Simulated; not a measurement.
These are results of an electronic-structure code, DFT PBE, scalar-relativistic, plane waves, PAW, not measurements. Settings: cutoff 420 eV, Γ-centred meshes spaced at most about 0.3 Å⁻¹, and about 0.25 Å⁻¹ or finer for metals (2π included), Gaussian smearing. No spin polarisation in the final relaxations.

All energies are static (0 K, no zero-point motion).

Two forms of InGaP2 were relaxed alike.

A. Space group Immm (No. 71), orthorhombic, a = 4.704 Å, b = 5.713 Å, c = 7.935 Å. In is surrounded by 2 Ga at 2.86 Å and 2 P at 2.90 Å; Ga is surrounded by 4 P at 2.58 Å and 2 In at 2.86 Å; around P lie 1 P at 2.14 Å, 2 Ga at 2.58 Å and 1 In at 2.90 Å.

B. Space group Pmmm (No. 47), orthorhombic, a = 3.128 Å, b = 5.083 Å, c = 7.090 Å. In has 4 P at 2.97 Å, 4 Ga at 2.98 Å and 2 In at 3.13 Å; Ga is surrounded by 4 In at 2.98 Å, 2 Ga at 3.13 Å and 4 P at 3.58 Å; P is surrounded by 1 P at 2.03 Å, 2 In at 2.97 Å, 2 P at 3.13 Å and 2 Ga at 3.58 Å.

Question: Which would you expect to be lower, and how large is the difference?

Answer: A is lower, by 67 meV/atom. A has space group Immm (No. 71), 26.7 Å³/atom and no gap on its mesh; B has space group Pmmm (No. 47), 28.2 Å³/atom and no gap. Counting P atoms around Ga and In (those within 1.25 times the shortest such distance or 1.15 times the sum of covalent radii; the shortest distance is added where it is long for a bond), A has In 2, Ga 4 and B has In 4 from 3.0 Å, Ga 4 from 3.6 Å. A and B both hold P–P pairs. The denser one is the lower, and pressure would at first widen the difference. Even the lower one lies +0.44 eV/atom against the reference forms of the elements (uncorrected), so neither is stable at this level. Both come from invented guesses. A third cell relaxed alike, in R3m (a Materials Project cell), lies 0.75 eV/atom below the lower of the two.

Cells relaxed within their symmetry can be saddle points.

The preference for A probably comes from its retained Ga–P contacts. At 2.58 Å these are stretched but still bonding, whereas in B the Ga–P distance of 3.58 Å is too long for a real bond, and the In–P contacts are weak in both forms. The short P–P pair in B suggests multiple-bond character, which evidently does not make up for the lost metal–phosphorus bonding.

Both forms are poor arrangements for a III–V compound. Phosphorus completes its octet best by taking electrons from Ga and In in a tetrahedral network of polar bonds. Pairing P atoms lowers their demand for electrons, so some probably stay in In–Ga and other metal-derived states, consistent with the missing gap. The much lower R3m cell is probably the ordered zinc-blende variant known for this composition, in which every nearest-neighbour bond joins a metal to phosphorus. The metallic character of A and B therefore reflects their unfavourable bonding and does not contradict the well-known semiconducting nature of InGaP2.

Cost: 3 of the runs behind this (PBE cell relaxation; inputs of 4 atoms) took 2.2 to 12 min of wall time each, on one thread of Intel Xeon Platinum 8488C (Sapphire Rapids). Launch command: `dft run input.yaml --threads 1 --pin off --max-ram 2560MiB --backend cpu --events-out ev --progress --plain --runs-dir out`. The hosts were shared, and the program was a development build.
